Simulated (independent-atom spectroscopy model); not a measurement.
**Electron backscattering and penetration of CaCuSb**

Material: CaCuSb, density 5.356 g/cm³ (from a cell in the Crystallography Open Database). Simulated by single-scattering Monte Carlo in a thick homogeneous target (6000 tracks per energy, so values carry statistical noise): Dirac partial-wave elastic cross sections of free atoms and continuous slowing down by the Joy-Luo formula, without straggling or secondary electrons. Tracks are followed down to 3 % of the beam energy or 100 eV, whichever is larger.

Input settings:

```yaml
task: "sem"
elements: ["Ca", "Cu", "Sb"]
counts: [1, 1, 1]
density: 5.356   # g/cm^3
beam_energy: [5, 20, 25]   # keV
tilt: 70   # deg
```

Beam tilt 70° from the normal.

| beam (keV) | backscatter coefficient | mean exit energy / beam energy | depth holding 99 % of tracks (nm) | median deposition depth (nm) | radius holding 90 % of exits (nm) |
| --- | --- | --- | --- | --- | --- |
| 5 | 0.60 | 0.80 | 160 | 37 | 99 |
| 20 | 0.62 | 0.83 | 1500 | 390 | 870 |
| 25 | 0.63 | 0.83 | 2200 | 550 | 1300 |

Run: 0.93 s of CPU time on 1 thread of Intel(R) Xeon(R) Processor @ 2.60GHz (shared host), peak memory 0.87 GiB.
